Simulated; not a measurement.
**CsI at 30 GPa: from Born charge to LO–TO splitting and polaron coupling**

Method: DFT LDA, scalar-relativistic, plane waves, PAW. Settings: 420 eV plane-wave cutoff, Γ-centred 6×6×6 mesh, fixed occupations. No spin polarisation. Phonons by linear response, acoustic sum rule imposed.

The cell, relaxed at 30 GPa:
```
Cs I
1.0
     0.00000    3.10596    3.10596
     3.10596    0.00000    3.10596
     3.10596    3.10596    0.00000
Cs I
1 1
Direct
  0.00000 0.00000 0.00000
  0.50000 0.50000 0.50000
```

Spin–orbit coupling is left out, which matters for heavy elements. Other phases may be more stable at this pressure.

Linear response gives ν_TO = 170.1 cm⁻¹, Born charges ±1.304 e (positive on Cs) and ε∞ = 5.040. The primitive cell holds 59.926 Å³, and the masses are 132.905 and 126.904 amu.

Task: Find ν_LO and the static dielectric constant.

Result: The long-wave field adds a restoring force: ω_LO² − ω_TO² = Z*²e²/(ε_vac ε∞ μV). In these units ν_LO² − ν_TO² = 4.92064×10⁷ Z*²/(μ V ε∞) cm⁻², with μ = m₁m₂/(m₁ + m₂) = 64.918 amu: 4266 cm⁻². So ν_LO = √(170.1² + 4266) = 182.2 cm⁻¹, and the run gives 182.2. Lyddane–Sachs–Teller then gives ε0 = ε∞ (ν_LO/ν_TO)² = 5.78, against 5.78 in the run (it forms both from the same three quantities, so the match checks the arithmetic only). Between ν_TO and ν_LO the dielectric function is negative and an undamped crystal reflects fully: a reststrahlen band from 54.9 to 58.8 μm.

Task: What do the Clausius–Mossotti polarisability and the Szigeti charge come to?

Result: With the Lorentz local field, α = (3V/4π)(ε∞ − 1)/(ε∞ + 2) = 8.21 Å³ for the pair, and e_S = 3Z*/(ε∞ + 2) = 0.56 e. The Born charge includes the electrons' response to the dipole's own local field, and e_S takes that enhancement out. The Lorentz field assumes point-like polarisable ions, a poor picture once ε∞ is this large, since the electron clouds then overlap or are shared, so both numbers are formal here.

Task: How strongly does a slow electron couple to the LO mode?

Result: For one isotropic parabolic band, Fröhlich's constant is α_F = (1/ε∞ − 1/ε0) √(m* Ry/ħω_LO), with Ry = 13.606 eV, ħω_LO = 22.6 meV and m* in free-electron masses: α_F = 0.0255 × 24.54 × √m* = 0.63 √m*. The band mass isn't part of this run; for m* = 0.1, 0.3 and 1 it gives 0.20, 0.34, 0.63. In weak coupling the polaron lies α_F ħω_LO below the band edge (8 meV at m* = 0.3) with a mass m*(1 + α_F/6); past α_F of about 5 or 6 that expansion fails. A semilocal functional's ε∞ tends to be too large, which taken alone lowers α_F.

This rock-salt form isn't the usual stable structure of the compound at low pressure.

Time and hardware: the LDA phonon run behind this needed 42 s (wall time) on one thread (processor not recorded). The program was a development build.
